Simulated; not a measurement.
A 14-atom cell of Na2WO4 (Fd-3m) from a materials database, relaxed with r2SCAN in a PAW code: space group Fd-3m (No. 227), cubic; a = 9.088 Å in the conventional setting, 13.41 Å³ an atom. Around Na lie 6 O at 2.38 Å; around W lie 4 O at 1.78 Å; around O lie 1 W at 1.78 Å and 3 Na at 2.38 Å. The primitive cell holds 14 atoms in 187.68 Å³. The values are computed, spin-unpolarised, and not measurements.

Computed values: HSE06 (4×4×4) gives a least gap of 6.75 eV, direct. r2SCAN's ε∞ is 2.73.

**Question.** What is the density?

**Answer.** The cell holds 4 Na, 2 W, 8 O: M = 4×22.990 + 2×183.840 + 8×15.999 = 587.63 u in V = 187.68 Å³. ρ = 1.66054 × M/V = 1.66054 × 587.63/187.68 = 5.199 g/cm³, for the static r2SCAN lattice.

**Question.** At what wavelength does absorption set in by HSE06, excitons left aside?

**Answer.** λ = 1239.84 eV nm/E: 184 nm for the least gap. That lies in the ultraviolet, so by this gap the crystal is transparent to visible light.

**Question.** What refractive index and reflectivity at normal incidence follow, below the gap and above the phonons?

**Answer.** n = √2.73 = 1.652; R = ((n − 1)/(n + 1))² = (0.652/2.652)² = 6.0 % a face.

No spin-orbit coupling is included; it can move band edges with weight on the heavy atoms by tenths of an eV.

The meshes of the hybrids are coarse, so their gaps aren't converged to the digits shown.

For a response run the program warns that the ground state's bands aren't all converged, so ε∞ carries an extra error.

Time and hardware: 5 timed runs behind this (inputs of 14 atoms) took 3.7 to 68 s of wall time each (median 7.6 s), on one NVIDIA H100 GPU, with 2 threads of AMD EPYC 7R13 (Zen 3). For example: r2SCAN relaxation, 4.9 s; HSE06 single point, 68 s. The times give a sense of scale, and aren't a controlled comparison. The hosts were shared, so the times are rough. The program was a development build.
